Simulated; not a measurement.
# Ir2P (PIr2-type): a single-point run

Wanted: a converged single-point run for Ir2P (PIr2-type), and a check of what comes out. The structure is shown as the input types it.

Method: DFT PBE, spin-orbit coupling, plane waves, PAW.

## 1. The system as given

Symmetry: Fm-3m, No. 225, cubic system. The conventional cell has a = 5.587 Å, b = 5.587 Å, c = 5.587 Å, α = 90.00°, β = 90.00°, γ = 90.00°. P (site symmetry m-3m) has 8 Ir at 2.42 Å in its first shell of neighbours. Ir (site symmetry -43m) has 4 P at 2.42 Å in its first shell of neighbours.

As a file:

```xyz
3
Lattice="0.0000 2.7935 2.7935 2.7935 0.0000 2.7935 2.7935 2.7935 0.0000" Properties=species:S:1:pos:R:3 pbc="T T T"
P     0.0000    0.0000    0.0000
Ir    1.3968    1.3968    1.3968
Ir    4.1903    4.1903    4.1903
```

## 2. The calculation

Input file input.yaml:

```yaml
crystal:
  lattice:
    - [0.0, 2.7935252919, 2.7935252919]
    - [2.7935252919, 0.0, 2.7935252919]
    - [2.7935252919, 2.7935252919, 0.0]
  atoms:
    - { symbol: P, position: [0.0, 0.0, 0.0] }
    - { symbol: Ir, position: [0.25, 0.25, 0.25] }
    - { symbol: Ir, position: [0.75, 0.75, 0.75] }
basis:
  ecutwfc: 420
  ecutrho_ratio: 4
kpoints:
  mp_grid: { grid: [10, 10, 10] }
hamiltonian:
  xc: pbe
scf:
  occupations: { method: gaussian, width: 0.05 }
  mixing: { algorithm: broyden, beta: 1.0, ndim: 1, preconditioner: none }
  max_iter: 50
output:
  forces: true
  stress: true
magnetization:
  noncollinear: true
  spin_orbit: true
```

On the command line:

```
$ dft run input.yaml --threads 4 --pin off --max-ram 7168MiB --backend cpu --events-out ev --progress --plain --runs-dir out
```

**Question.** How will this run end, and is anything wrong with its input?

The program finished normally. Convergence says nothing about whether the input makes sense.

The suspect setting: scf.mixing.algorithm is broyden; scf.mixing.beta is 1.0; scf.mixing.ndim is 1; scf.mixing.preconditioner is none. What could go wrong: mixing too aggressive. Here it converged all the same; such a setting changes the road, not the converged state. Several mixing settings were changed at once, so this run can't tell how much each is to blame.

Run again and compare: delete scf.mixing.algorithm, scf.mixing.beta, scf.mixing.ndim and scf.mixing.preconditioner (the default then holds).

Timing: of two timed runs behind this (inputs of 3 atoms), the shorter took 5.5 s of wall time and the longer 6.9 s, on 4 threads of Arm Neoverse V1. Among them: PBE single point with spin-orbit coupling, 5.5 s. The hosts were shared, so the times are rough. The program was a development build.
